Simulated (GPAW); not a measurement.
# SnSb (Stistaite) (R-3m) in GPAW: settings compared

One crystal, SnSb (Stistaite), is run at these levels: r2SCANh+D3(BJ), TB-mBJ; tasks: hybrid scf, single point.

Everything below comes from runs of GPAW 26.7.0. Logs are shortened: lines on timing, memory, paths and dates and some standing lists are left out, and cuts for length are marked. The log counts tension as positive stress, the text compression.

### Step 1. The structure

Symmetry: R-3m, No. 166, trigonal system. The conventional cell has a = 4.307 Å, b = 4.307 Å, c = 10.721 Å, α = 90.00°, β = 90.00°, γ = 120.00°. Sb (site symmetry -3m) is surrounded by 6 Sn at 3.06 Å. Sn (site symmetry -3m) is surrounded by 6 Sb at 3.06 Å.

### Step 2. Hybrid scf, r2SCANh+D3(BJ)

Input file run.py:

```python
import numpy as np
from ase.calculators.mixing import SumCalculator
from ase.dft.bandgap import bandgap
from ase.io import write
from ase.spacegroup import crystal
from dftd3.ase import DFTD3
from gpaw import GPAW, PW
from gpaw.xc import parametrizedxc

class ScaledMGGA(parametrizedxc.ParametrizedKernel):
    """Weighted sum of Libxc meta-GGA parts, named like '0.75_MGGA_X_..+1.0_MGGA_C_..'."""
    def __init__(self, name):
        super().__init__(name)
        self.type = 'MGGA'

    def calculate(self, e_g, n_sg, dedn_sg, sigma_xg, dedsigma_xg, tau_sg, dedtau_sg):
        e_g[:] = dedsigma_xg[:] = dedtau_sg[:] = 0.0
        for kernel, c in zip(self.kernels, self.coefs):
            e, v, s, t = [np.zeros_like(x) for x in [e_g, dedn_sg, dedsigma_xg, dedtau_sg]]
            kernel.calculate(e, n_sg, v, sigma_xg, s, tau_sg, t)
            e_g += c * e
            dedn_sg += c * v
            dedsigma_xg += c * s
            dedtau_sg += c * t

parametrizedxc.ParametrizedKernel = ScaledMGGA

# Sb 3b
# Sn 3a
atoms = crystal(['Sb', 'Sn'],
                basis=[[0.3333333333, 0.6666666667, 0.1666666667],
                       [0.0, 0.0, 0.0]],
                spacegroup=166, setting=1,  # R-3m
                cellpar=[4.30682936, 4.30682936, 10.72124218, 90.0, 90.0, 120.0],
                primitive_cell=True)

calc = GPAW(mode=PW(400),
            xc={'name': '0.900_MGGA_X_R2SCAN+1.0_MGGA_C_R2SCAN', 'fraction': 0.1, 'omega': 0.0, 'backend': 'pw'},
            kpts={'size': (2, 2, 2), 'gamma': True},
            occupations={'name': 'fermi-dirac', 'width': 0.05},
            nbands=25,
            convergence={'density': 0.0001},
            symmetry={'point_group': False},
            maxiter=40,
            txt='gpaw.txt')
atoms.calc = SumCalculator([calc, DFTD3(method='r2scanh', damping='d3bj')])
energy = atoms.get_potential_energy()
calc.write('gs.gpw')
write('result.traj', atoms)
print(f'Energy: {energy:.6f} eV')
print('Fermi level:', round(calc.get_fermi_level(), 4), 'eV')
print(f'Gap: {bandgap(calc)[0]:.4f} eV, direct: {bandgap(calc, direct=True)[0]:.4f} eV')
```

Potentials or basis: GPAW PAW data sets (gpaw-data 1.2.1), pw.

On the command line:

```console
OMP_NUM_THREADS=1 python run.py
```

gpaw.txt:

```text
__  _  _
 | _ |_)|_||  |
 |__||  | ||/\| - 26.7.0

Input parameters:
  mode=PW(ecut=400.0),
  convergence={'density': 0.0001},
  kpts=MonkhorstPack(size=(2, 2, 2), gamma=True),
  maxiter=40,
  nbands=25,
  occupations=Occupations(name='fermi-dirac', width=0.05),
  symmetry=Symmetry(point_group=False),
  xc=XC(name='0.900_MGGA_X_R2SCAN+1.0_MGGA_C_R2SCAN', fraction=0.1, omega=0.0, backend='pw')

Diagonalizing LCAO Hamiltonian
Converting LCAO to pw mode

       Sb

       Sn

Atoms  # Å, Bohr magnetons
|   | symbol |         x |        y |        z |    initial magnetic moments |
|---|--------|-----------|----------|----------|-----------------------------|
| 0 |     Sb | -0.000000 | 0.000000 | 5.360621 | ( 0.0000,  0.0000,  0.0000) |
| 1 |     Sn |  0.000000 | 0.000000 | 0.000000 | ( 0.0000,  0.0000,  0.0000) |

Unit cell  # Å
| periodic |         x |         y |        z |  lengths |    angles |
|----------|-----------|-----------|----------|----------|-----------|
|      yes |  2.153415 |  1.243275 | 3.573747 | 4.353688 | 59.289200 |
|      yes | -2.153415 |  1.243275 | 3.573747 | 4.353688 | 59.289200 |
|      yes | -0.000000 | -2.486549 | 3.573747 | 4.353688 | 59.289200 |

Number of symmetries: 1
Symmetry operations  # r_c * U_cc + t_c -> r_c
|   | kind |            matrix            |
|---|------|------------------------------|
| 0 |  E   |  1, 0, 0,  0, 1, 0,  0, 0, 1 |

BZ-sampling:
  Number of BZ points: 8
  Number of IBZ points: 8

  Monkhorst-Pack size: [2, 2, 2]
  Monkhorst-Pack shift: [0.25, 0.25, 0.25]

K-points  # in reciprocal-cell coordinates
|   |                                coordinates |     weight |
|---|--------------------------------------------|------------|
| 0 | (  0.00000000,   0.00000000,   0.00000000) | 0.12500000 |
| 1 | (  0.00000000,   0.00000000,   0.50000000) | 0.12500000 |
| 2 | (  0.00000000,   0.50000000,   0.00000000) | 0.12500000 |
| 3 | (  0.00000000,   0.50000000,   0.50000000) | 0.12500000 |
| 4 | (  0.50000000,   0.00000000,   0.00000000) | 0.12500000 |
| 5 | (  0.50000000,   0.00000000,   0.50000000) | 0.12500000 |
| 6 | (  0.50000000,   0.50000000,   0.00000000) | 0.12500000 |
| 7 | (  0.50000000,   0.50000000,   0.50000000) | 0.12500000 |

Plane wave coefficients: 1048
Cutoff: 400.0 eV

Spin-components: 1 (collinear spins)
Bands:           25
Projectors:      12
Spin-degeneracy: 2
Datatype:        complex128

Density:
  Valence electrons: 29.0
  Components: 1
  Grid points: [21 21 21]
  Charge: 0.0  # |e|

Potential:
  Grid points: [21 21 21]

species:
  Sb:
    name:    Antimony
    Z:       51.0
    valence: 15
    core:    36
    charge:  0.0  # [|e|]
    compensation charges:
      type: gauss
      rc: 0.36  # [Å]
      lmax: 2
    cutoffs:
      filter: 2.23  # [Å]
      core: 2.23  # [Å]
    projectors
    | kind |    occ | energy [eV] | rcut [Å] |
    |------|--------|-------------|----------|
    |   5s |  2.000 |     -12.815 |    1.154 |
    |   5p |  3.000 |      -4.830 |    1.233 |
    |   4d | 10.000 |     -33.514 |    1.196 |
    |    s |        |      14.396 |    1.154 |
    |    p |        |      22.381 |    1.233 |
    |    d |        |      -6.303 |    1.196 |

    Using partial waves for Sb as LCAO basis

  Sn:
    name:    Tin
    Z:       50.0
    valence: 14
    core:    36
    charge:  0.0  # [|e|]
    compensation charges:
      type: gauss
      rc: 0.38  # [Å]
      lmax: 2
    cutoffs:
      filter: 2.23  # [Å]
      core: 2.35  # [Å]
    projectors
    | kind |    occ | energy [eV] | rcut [Å] |
    |------|--------|-------------|----------|
    |   5s |  2.000 |     -10.538 |    1.201 |
    |   5p |  2.000 |      -3.696 |    1.270 |
    |   4d | 10.000 |     -25.845 |    1.185 |
    |    s |        |      16.674 |    1.201 |
    |    p |        |      23.515 |    1.270 |
    |    d |        |       1.367 |    1.185 |

    Using partial waves for Sn as LCAO basis

Reference energy: -344292.251555  # eV

eigensolver:
  PPCG
  Converge bands: occupied
  niter=2

density mixing:
  MSR1-Mixer
  Pratt-step length: 0.05
  Maximum mixing coefficient: 0.75
  Old densities: 10
  SVD Regularization: 0.005
  Good broyden scale: 1.0
  Trust region scale: 1.0
  Backstep threshold: 4.0
  History deletion threshold: 6.0
  Fourier metric: weight=20.0, sigma=0.015

occupation numbers:
  Fermi-Dirac:
    width: 0.0500  # eV

poisson solver:
  ecut: 3200.0  # eV

xc functional:
  name: 0.900_MGGA_X_R2SCAN+1.0_MGGA_C_R2SCAN with 2 nearest neighbor stencil

convergence criteria:
- Maximum integral of absolute [dens]ity change: 0.0001 electrons / valence electron
- Maximum [total energy] change in last 3 cyles: 0.0005 eV / valence electron
- Maximum integral of absolute [eigenst]ate change: 4e-08 eV^2 / valence electron
maximum number of iterations: 40

IBZ(<points: 8, symmetries: 1>)
Occupied bands: 15
SCF iterations
|iter     | |      energy | eigst |  dens |
|---------|-|-------------|-------|-------|
|iter:   1| | -906.817588 | -0.14 |       |
|iter:   2| |  -35.616132 | -1.25 | -1.19 |
|iter:   3| |  -35.537225 | -2.46 | -1.28 |
|iter:   4| |  -35.453887 | -2.61 | -1.39 |
|iter:   5| |  -35.469330 | -2.81 | -1.62 |
|iter:   6| |  -35.463827 | -3.27 | -1.90 |
|iter:   7| |  -35.462669c| -4.21 | -2.36 |
|iter:   8| |  -35.460302c| -4.46 | -2.47 |
|iter:   9| |  -35.458807c| -5.12 | -2.56 |
|iter:  10| |  -35.456010c| -4.10 | -2.66 |
|iter:  11| |  -35.456005c| -5.21 | -3.23 |
|iter:  12| |  -35.456000c| -6.34 | -3.93 |
|iter:  13| |  -35.456001c| -7.69c| -4.72c|

Converged in 13 steps
Energy contributions relative to reference atoms: (reference = -344292.251555)

Energy contributions:
  Kinetic:          24.475242
  Coulomb:         -19.951786
  Zero:              0.020255
  External:          0.000000
  Xc:              859.989837
  Entropy:          -0.000029
  Spinorbit:         0.000000
  Hybrid_Xc_Cc:      -826.713918
  Hybrid_Xc_Vc:       -37.676640
  Hybrid_Xc_Vv:       -35.598976
  ----------------------------
  Free energy:     -35.456015
  Extrapolated:    -35.456001

dipole moment: (0.000000, -0.000000, -35.764070)  # |e|*Ang

Fermi level: 7.121
Eigenvalues  # (at kpt = [0.000, 0.000, 0.000])
| band index |      eig [eV] | occ [0-2] |
|------------|---------------|-----------|
|          0 |       -22.763 |     2.000 |
|        ... |               |           |
|          7 |       -17.182 |     2.000 |
|          8 |       -17.182 |     2.000 |
|          9 |       -17.180 |     2.000 |
|         10 |        -6.027 |     2.000 |
|         11 |         4.451 |     2.000 |
|         12 |         5.520 |     2.000 |
[... 8 lines left out ...]
|         21 |        14.679 |     0.000 |
|         22 |        15.417 |     0.000 |
|        ... |               |           |
|         24 |        17.297 |     0.000 |

No gap
No difference between direct/indirect transitions
# Writing to gs.gpw (mode='')
```

Wall time 16 min (1 thread of Intel Xeon Platinum 8259CL at 2.50GHz (Skylake/Cascade Lake), shared host); peak memory 0.36 GiB.

These settings aren't checked as converged: the numbers below hold their error.

What came out:

```yaml
Free_energy: -35.9334 eV
Band_gap_on_the_k_mesh: none (metal or under the smearing width)
Dispersion_energy_per_atom: -0.239 eV
```

Caveat: the k mesh is coarse (spacing up to 0.89 Å⁻¹), so the values aren't converged, least of all with exact exchange; exact exchange converges slowly with the k mesh, and this mesh is small; the scaled meta-GGA exchange is a class typed in the script.

### Step 3. Single point, TB-mBJ

Input file run.py:

```python
from ase.dft.bandgap import bandgap
from ase.io import read, write
from gpaw import GPAW, PW

atoms = read('POSCAR')

calc = GPAW(mode=PW(600),
            xc='TB09',
            kpts={'size': (5, 5, 5), 'gamma': True},
            occupations={'name': 'fermi-dirac', 'width': 0.05},
            nbands=25,
            convergence={'density': 1e-05, 'energy': 1e-05},
            eigensolver='cg',
            maxiter=150,
            txt='gpaw.txt')
atoms.calc = calc
energy = atoms.get_potential_energy()
calc.write('gs.gpw')
write('result.traj', atoms)
print('Fermi level:', round(calc.get_fermi_level(), 4), 'eV')
print(f'Gap: {bandgap(calc)[0]:.4f} eV, direct: {bandgap(calc, direct=True)[0]:.4f} eV')
```

Input file POSCAR:

```
SnSb
1.0
    2.1534146819      1.2432745463      3.5737473948
   -2.1534146819      1.2432745463      3.5737473948
    0.0000000000     -2.4865490925      3.5737473948
Sb Sn
1 1
Direct
    0.5000000000      0.5000000000      0.5000000000
    0.0000000000      0.0000000000      0.0000000000
```

Potentials or basis: GPAW PAW data sets for LDA (gpaw-data 1.2.1), pw.

On the command line:

```console
OMP_NUM_THREADS=1 python run.py
```

gpaw.txt:

```text
___ ___ ___ _ _ _
 |   |   |_  | | | |
 | | | | | . | | | |
 |__ |  _|___|_____|  26.7.0
 |___|_|

Input parameters:
  convergence: {density: 1e-05,
                energy: 1e-05}
  eigensolver: cg
  kpts: {gamma: True,
         size: (5, 5, 5)}
  maxiter: 150
  mode: {ecut: 600.0,
         name: pw}
  nbands: 25
  occupations: {name: fermi-dirac,
                width: 0.05}
  xc: TB09

System changes: positions, numbers, cell, pbc, initial_charges, initial_magmoms

Initialize ...

species:
  Sb:
    name:    Antimony
    Z:       51.0
    valence: 15
    core:    36
    charge:  0.0  # [|e|]
    compensation charges:
      type: gauss
      rc: 0.36  # [Å]
      lmax: 2
    cutoffs:
      filter: 2.23  # [Å]
      core: 2.23  # [Å]
    projectors
    | kind |    occ | energy [eV] | rcut [Å] |
    |------|--------|-------------|----------|
    |   5s |  2.000 |     -13.069 |    1.154 |
[... 137 lines left out ...]

  Lengths:   4.353688   4.353688   4.353688
  Angles:   59.289200  59.289200  59.289200

Effective grid spacing dv^(1/3) = 0.1543

iter:   1  8808.361242
iter:   2  8812.429773   +1.64  -1.03
iter:   3  8811.992606   +0.89  -1.20
iter:   4  8812.146980   +0.00  -1.47
iter:   5  8813.171371   -1.10  -1.53
iter:   6  8814.781810   -1.74  -1.60
iter:   7  8816.849470   -1.68  -1.72
iter:   8  8817.329652   -1.84  -1.86
iter:   9  8817.321244   -1.36  -1.93
iter:  10  8816.489920   -2.63  -2.10
iter:  11  8816.815951   -2.77  -2.26
iter:  12  8816.534743   -3.29  -2.24
iter:  13  8816.641649   -3.41  -2.40
iter:  14  8816.772416   -2.59  -2.50
iter:  15  8816.890716   -2.97  -2.97
iter:  16  8816.793856   -3.73  -3.54
iter:  17  8816.815579   -4.39  -3.70
iter:  18  8816.819296   -4.37  -3.71
iter:  19  8816.810871   -4.75  -4.00
iter:  20  8816.807422   -5.78  -4.33
iter:  21  8816.810931   -6.52  -4.46
iter:  22  8816.806715   -6.77  -4.59
iter:  23  8816.805825   -7.11  -5.18c
iter:  24  8816.806463   -7.96c -5.43c
iter:  25  8816.806162   -8.65c -5.53c
iter:  26  8816.806154   -9.14c -6.00c
iter:  27  8816.806083c  -9.12c -6.15c

Converged after 27 iterations.

Dipole moment: (0.000000, -0.000000, -0.000000) |e|*Ang

Energy contributions relative to reference atoms: (reference = -343998.023117)

Kinetic:        +55.230848
Potential:      -51.091910
External:        +0.000000
XC:            +8813.343027
Entropy (-ST):   -0.007074
Local:           -0.672346
SIC:             +0.000000
--------------------------
Free energy:   +8816.802546
Extrapolated:  +8816.806083

Showing only first 2 kpts
 Kpt  Band  Eigenvalues  Occupancy
  0    12      5.71328    2.00000
  0    13      5.91195    2.00000
  0    14      5.91195    2.00000
  0    15     11.42072    0.00000

  1    12      3.98271    2.00000
  1    13      6.61617    1.55800
  1    14      7.75523    0.00000
  1    15      7.97124    0.00000

Fermi level: 6.67916

No gap
No difference between direct/indirect transitions
Writing to gs.gpw (mode='')
```

Run time: 55 s. Hardware: 1 thread of Arm Neoverse V1, shared host; peak memory 0.35 GiB.

Results:

```
Band gap on the k mesh : none (metal or under the smearing width)
```

Caveat: a model potential gives levels but no total energy.
